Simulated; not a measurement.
A crystal relaxed with r2SCAN in a PAW code has space group I4/mmm (No. 139) and a = 3.810 Å, c = 6.856 Å.

```tsv
atom	site	x	y	z
Xx	2a	0.0000	0.0000	0.0000
O	4e	0.0000	0.0000	0.3921
```

The r2SCAN gap is direct at M: 2.69 eV. HSE06 gives a direct gap of 3.82 eV at M. Meshes: r2SCAN 10×10×10, HSE06 6×6×6. r2SCAN's ε∞ is 3.3 along x and y, 3.5 along z.

Q: Which element is Xx?
A. Be
B. Ba
C. Mg
D. Ca

A: B. Xx is Ba: BaO2 (I4/mmm) from a database structure. Ba is surrounded by 10 O at 2.69–2.79 Å; O is surrounded by 1 O at 1.48 Å and 5 Ba at 2.69–2.79 Å.

Spin-unpolarised throughout; all numbers are computed.

The runs are scalar-relativistic, without spin-orbit coupling.

The meshes of the hybrids are coarse, so their gaps aren't converged to the digits shown.

Cost: 8 timed runs behind this (inputs of 3 atoms) took 4.7 s to 2.6 min of wall time each (median 28 s), on 2 threads of Arm Neoverse N1. The hosts were shared, and the program was a development build.
